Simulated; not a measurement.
A plane-wave DFT run (scalar-relativistic PAW potentials unless the input names others): input and command.

```yaml
crystal:
  lattice:
    - [2.9083, 0.0, 0.0]
    - [0.0, 2.9083, 0.0]
    - [0.0, 0.0, 2.9083]
  atoms:
    - { symbol: Zn, position: [0.5, 0.5, 0.5] }
    - { symbol: Ni, position: [0.0, 0.0, 0.0], spin: 0.13 }
basis:
  ecutwfc: 420
kpoints:
  mp_grid: { grid: [16, 16, 16] }
hamiltonian:
  xc: pbe
scf:
  occupations: { method: gaussian, width: 0.15 }
  mixing: { algorithm: anderson, beta: 1.5, ndim: 1, preconditioner: none }
  max_iter: 60
output:
  forces: true
  eigenvalues: true
  stress: true
magnetization:
  spin_polarized: true
```

```bash
dft run input.yaml --threads 1 --pin off --max-ram 1228MiB --backend cpu --events-out ev --progress --plain --runs-dir out
```

Will this input run?

The program refuses it, because of mixing far too strong (scf.mixing: not typed → {"algorithm": "anderson", "beta": 1.5, "ndim": 1, "preconditioner": "none"}). Without that key it is accepted.

Abridged log:
```
Error: invalid value for `scf.mixing.beta`: must be finite and in (0, 1]; got 1.5
```